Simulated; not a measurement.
## Light or heavy electrons for an n-channel?

Plane-wave DFT, PBE, scalar-relativistic PAW potentials, cutoff 420 eV, no spin-orbit coupling; no spin polarisation. Relaxed crystals whose conduction band edge is a single valley at Γ; masses by central differences along the Cartesian axes of the standard setting. A star marks a structure that wasn't matched here to a measured phase, so it may never have been made and needn't be stable; unstarred phases aren't always the most stable ones.

| crystal | gap (eV) | gap kind | m_x | m_y | m_z (mₑ) |
| --- | --- | --- | --- | --- | --- |
| Al₂InN₃ (Cmc2_1)* | 2.16 | direct | 0.249 | 0.242 | 0.239 |
| AlN (P6_3mc) | 4.03 | direct | 0.296 | 0.296 | 0.282 |
| ZnS (F-43m) | 2.02 | direct | 0.168 | 0.168 | 0.168 |
| NaMgAs (P4/nmm) | 0.95 | indirect | 0.0926 | 0.0926 | 0.16 |
| Si₃N₄ (P6_3/m) | 4.25 | indirect | 1.46 | 1.46 | 0.218 |
| ZnO (P6_3mc) | 0.74 | direct | 0.137 | 0.137 | 0.138 |

Take a film 5 nm thick, normal along z, current along x, at 300 K. Work out the injection velocity, the density-of-states capacitance and the confinement shift.

For a non-degenerate gas v_T = √(2k_BT/πm_x) = 5.38×10⁶ cm/s ÷ √(m_x/mₑ); one valley with both spins has C_Q = e²√(m_x m_y)/πħ² = 66.9 μF/cm² × √(m_x m_y)/mₑ; hard walls lift the first subband by ħ²π²/(2m_z t²) = 376 meV nm² ÷ (t² m_z/mₑ).
```csv
crystal,v_T (10⁷ cm/s),C_Q (μF/cm²),shift (meV)
Al₂InN₃ (Cmc2_1)*,1.08,16.4,63
AlN (P6_3mc),0.99,19.8,53
ZnS (F-43m),1.31,11.2,90
NaMgAs (P4/nmm),1.77,6.2,94
Si₃N₄ (P6_3/m),0.45,97.7,69
ZnO (P6_3mc),1.45,9.2,109
```

With a gate oxide of 1 nm equivalent thickness (3.45 μF/cm²), which gives the most current per gate overdrive in the ballistic limit?

The gate capacitance is the series value C_G = 1/(1/C_ox + 1/C_Q), and the current goes as C_G v_T: NaMgAs (P4/nmm) 1.00, ZnO (P6_3mc) 0.93, ZnS (F-43m) 0.88, Al₂InN₃ (Cmc2_1)* 0.78, AlN (P6_3mc) 0.74, Si₃N₄ (P6_3/m) 0.38 (relative). For an isotropic mass C_G v_T peaks where C_Q = C_ox, at about 0.05 mₑ. This measure doesn't part those within 10 % of the top value: NaMgAs (P4/nmm), ZnO (P6_3mc). C_Q is the degenerate value and v_T the non-degenerate one; at high drain bias only forward-going states fill, which halves C_Q, while degeneracy raises the velocity, so values within about 10 % of each other aren't ranked. Scattering and the charge centroid are left out, and so are side valleys, which confinement lifts less and can make the lowest. Members with gaps over 3 eV here are hard to dope and contact. Compounds of alkali metals are ruled out in practice, since their ions drift in the gate field. Semilocal functionals give gaps too small and so, as a rule, masses too light.

Cost: about 14 core-minutes for the runs cited, on Intel Xeon Platinum 8488C (Sapphire Rapids), Arm Neoverse V2, Arm Neoverse V1 and other processors (shared hosts).